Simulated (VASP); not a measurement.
# AlP, infrared activities and static dielectric tensor: which settings are enough?

AlP, F-43m (no. 216), 2 atoms in the cell. PBE, infrared activities and static dielectric tensor; PAW potentials P, Al (PBE set). VASP 6.6.1.

Wanted: optical frequencies within 3 cm⁻¹; ion-clamped dielectric constant, mean within 1 %; static dielectric constant, mean within 3 %; Born charges within 0.03 e.

Geometry: relaxed with this functional.

POSCAR:
```
AlP
1.0
    0.0000000000      2.7527718743      2.7527718743
    2.7527718743      0.0000000000      2.7527718743
    2.7527718743      2.7527718743      0.0000000000
P Al
1 1
Direct
    0.7500000000      0.7500000000      0.7500000000
    0.0000000000      0.0000000000      0.0000000000
```

The series start from k mesh: 8x8x8; Plane-wave cutoff (eV): 330; SCF threshold (eV): 1e-8; Precision mode: Accurate. Each series keeps the choices made before it, and each single choice may use up half of a tolerance.

## k mesh

| k mesh | Optical frequencies, largest deviation (cm⁻¹) | Ion-clamped dielectric constant, mean | Static dielectric constant, mean | Born charges, largest deviation (e) |
|---|---|---|---|---|
| 4x4x4 | 1.2 | 11.73 | 14.93 | 0.430 |
| 6x6x6 | 0.2 | 9.001 | 11.43 | 0.083 |
| 8x8x8 | 0.0 | 8.35 | 10.65 | 0.017 |
| 10x10x10 | 0.0 | 8.19 | 10.46 | 0.003 |
| 12x12x12 | 0.0 | 8.151 | 10.42 | 0.001 |
| 16x16x16 (reference) | 0.0 | 8.139 | 10.4 | 0.000 |

## Plane-wave cutoff (eV)

| Plane-wave cutoff (eV) | Optical frequencies, largest deviation (cm⁻¹) | Ion-clamped dielectric constant, mean | Static dielectric constant, mean | Born charges, largest deviation (e) |
|---|---|---|---|---|
| 200 | 0.0 | 8.126 | 10.38 | 0.009 |
| 260 | 0.9 | 8.139 | 10.39 | 0.002 |
| 290 | 0.8 | 8.146 | 10.4 | 0.002 |
| 330 | 0.2 | 8.151 | 10.42 | 0.000 |
| 380 | 0.1 | 8.153 | 10.42 | 0.000 |
| 460 (reference) | 0.0 | 8.153 | 10.42 | 0.000 |

## SCF threshold (eV)

| SCF threshold (eV) | Optical frequencies, largest deviation (cm⁻¹) | Ion-clamped dielectric constant, mean | Static dielectric constant, mean | Born charges, largest deviation (e) | Time (s) |
|---|---|---|---|---|---|
| 1e-5 | 0.1 | 8.126 | 10.38 | 0.000 | 45 |
| 1e-6 | 0.0 | 8.127 | 10.38 | 0.000 | 58 |
| 1e-7 | 0.0 | 8.126 | 10.38 | 0.000 | 75 |
| 1e-8 (reference) | 0.0 | 8.126 | 10.38 | 0.000 | 69 |

## Precision mode

| Precision mode | Optical frequencies, largest deviation (cm⁻¹) | Ion-clamped dielectric constant, mean | Static dielectric constant, mean | Born charges, largest deviation (e) | SCF iterations | Time (s) |
|---|---|---|---|---|---|---|
| Accurate | 0.0 | 8.126 | 10.38 | 0.000 | 86 | 45 |
| Normal | 0.2 | 8.126 | 10.38 | 0.000 | 86 | 25 |
| Single | 0.6 | 8.128 | 10.38 | 0.003 | 86 | 58 |

## Question

The rows run from the loosest to the tightest (no order: precision mode). For each series: choose the loosest value from which every tighter one stays within half of the tolerance; where there is no order, keep the first row unless others stay within half of the tolerance and take at least 30 % less time, and then take the fastest.

## Answer

- k mesh: 12x12x12
- Plane-wave cutoff (eV): 200
- SCF threshold (eV): 1e-5
- Precision mode: Normal

## All choices together

| Input | Optical frequencies, largest deviation (cm⁻¹) | Ion-clamped dielectric constant, mean | Static dielectric constant, mean | Born charges, largest deviation (e) | Time (s) |
|---|---|---|---|---|---|
| program defaults, k mesh 4x4x4 (naive) | 8.6 | 11.71 | 15.07 | 0.433 | 5.5 |
| chosen settings | 0.1 | 8.126 | 10.38 | 0.008 | 25 |
| reference settings throughout | 0.0 | 8.142 | 10.41 | 0.000 | 448 |

The tolerance is met.

Values of the reference run: Optical frequencies: 426.4, 426.4, 426.4 cm⁻¹.

## The input

INCAR:
```
SYSTEM = AlP
PREC = Normal
ENCUT = 200
EDIFF = 1E-5
ISMEAR = 0
SIGMA = 0.02
LREAL = .FALSE.
LASPH = .TRUE.
ALGO = Normal
NELM = 120
LWAVE = .FALSE.
LCHARG = .FALSE.
GGA = PE
IBRION = 8
NSW = 1
LEPSILON = .TRUE.
KPAR = 2
```

KPOINTS:
```
Automatic mesh
0
Gamma
  12 12 12
  0 0 0
```

Commands:
```
cat potpaw_PBE.64/P/POTCAR potpaw_PBE.64/Al/POTCAR > POTCAR
mpirun -np 2 vasp_std > vasp.out
```

Limits: differences of forces, stresses or dipoles magnify SCF noise, so a threshold of 1e-7 eV is safer than a looser one that happens to pass; the cell was relaxed beforehand at a higher cutoff and on a dense mesh; whether these settings would do for relaxing it wasn't tried.

The chosen input took VASP 6.6.1 25 s on 2 cores (Intel Xeon Platinum 8488C (Sapphire Rapids)), a shared host.

## An input that fails: wide smearing on an insulator

It runs to its end, but against the unchanged starting input it is off by 38.4 cm⁻¹ in the optical frequencies, 1108 % in the ion-clamped dielectric constant, mean, 867 % in the static dielectric constant, mean, 0.311 e in the Born charges.

Changes against the starting input:
```
- ISMEAR = 0
- SIGMA = 0.02
+ ISMEAR = -1
+ SIGMA = 1.0
```
